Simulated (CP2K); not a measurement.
AgO:

```xyz
2
Lattice="3.4054 0.0000 0.0000 1.7027 2.9492 0.0000 1.7027 0.9831 2.7805" Properties=species:S:1:pos:R:3 pbc="T T T"
Ag    0.0000    0.0000    0.0000
O     5.1081    2.9492    2.0854
```

Base run:

```yaml
Program: CP2K 2026.2
Functional: RPBE
Potentials_or_basis: POTENTIAL_UZH Ag GTH-PBE-q11, O GTH-PBE-q6; TZVP-MOLOPT-PBE-GTH basis
Density_cutoff: 8163 eV
k_mesh: 10 × 10 × 10
Occupations: gaussian, width 0.05 eV
Spin: no spin polarisation
```

Its results: band gap on the k mesh none (metal or under the smearing width); pressure 22.3 GPa.

Task: The run is repeated on the same cell with these changes: functional from RPBE to PBE; occupations from gaussian, width 0.05 eV to gaussian, width 0.1 eV. What comes out?

Result: Band gap on the k mesh none (metal or under the smearing width); pressure 18.9 GPa.

Caveats: so large a pressure means that the cell lies far from this level's equilibrium, or that cutoff or potentials fall short; the basis of atomic orbitals isn't converged, which shifts pressures, moduli and gaps; an odd number of electrons without spin polarisation forces a metal; a magnetic or distorted state may lie lower; the potentials were made for another functional, which shifts forces and pressure (some runs).

Wall time of the runs with 2 atoms in the input: RPBE single point, 3.7 min; PBE single point, 4 min. They ran on one thread of Intel Xeon at 2.7 GHz. Launch command: `OMP_NUM_THREADS=1 cp2k.psmp -i ago_scf.inp -o ago_scf.out`. The times give a sense of scale, and aren't a controlled comparison. The hosts were shared with other jobs.
